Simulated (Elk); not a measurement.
Deep levels in NdO

```
CELL_PARAMETERS angstrom
0.00000 2.52582 2.52582
2.52582 0.00000 2.52582
2.52582 2.52582 0.00000
ATOMIC_POSITIONS crystal
Nd 0.00000 0.00000 0.00000
O 0.50000 0.50000 0.50000
```

Atoms are numbered in the order listed.

The cell is the one relaxed in the Materials Project (mp-754545), not relaxed further here; entries there can be hypothetical.

Where the f shell is localised, expect the real compound to differ from this run without U.

Runs of this kind can end on a higher state of the open shell or of the magnetic order, so this needn't be the ground state of the method.

Computed with DFT, PBE, all-electron APW+lo, Dirac cores, scalar-relativistic bands in Elk 11.2.3 with local patches.

Sampling and basis: a Γ-centred 11×11×11 k mesh, Fermi–Dirac smearing of 0.0544 eV, R·Kmax = 8 on the mean sphere radius, lmax = 10, spin-polarised from start moments Nd1 up, ending with a cell moment of 3.65 μB; no run of a second program bears this one out, and levels, gaps and moments can depend on Elk's basis and start.

Levels are Kohn–Sham eigenvalues in eV below the Fermi level. Cores are solved by the Dirac equation on point nuclei, without Breit or QED terms; the bands are scalar-relativistic. These are initial-state values: measured binding energies are usually larger (except deep s levels of the heaviest atoms), while splittings and shifts carry over better.

Nd1 (sphere radius 2.67 bohr, 57.78 e inside): 1s 43361.3, 2s 7008.6, 2p1/2 6629.9, 2p3/2 6109.9, 3s 1519.50, 3p1/2 1357.91, 3p3/2 1254.10, 3d3/2 972.89, 3d5/2 950.46, 4s 300.65, 4p1/2 239.63, 4p3/2 217.04, 4d3/2 116.76, 4d5/2 112.76
O2 (sphere radius 1.72 bohr, 7.45 e inside): 1s 507.25

Problem. What are the spin–orbit splittings of the core shells of Nd1?

Solution. 2p 520.0 eV, 3p 103.8 eV, 3d 22.4 eV, 4p 22.6 eV, 4d 4.0 eV.

Timing: the Elk run behind this (2 atoms in its input) took 4.9 min (wall time) on one thread (processor not recorded). Command: `OMP_NUM_THREADS=1 elk`.
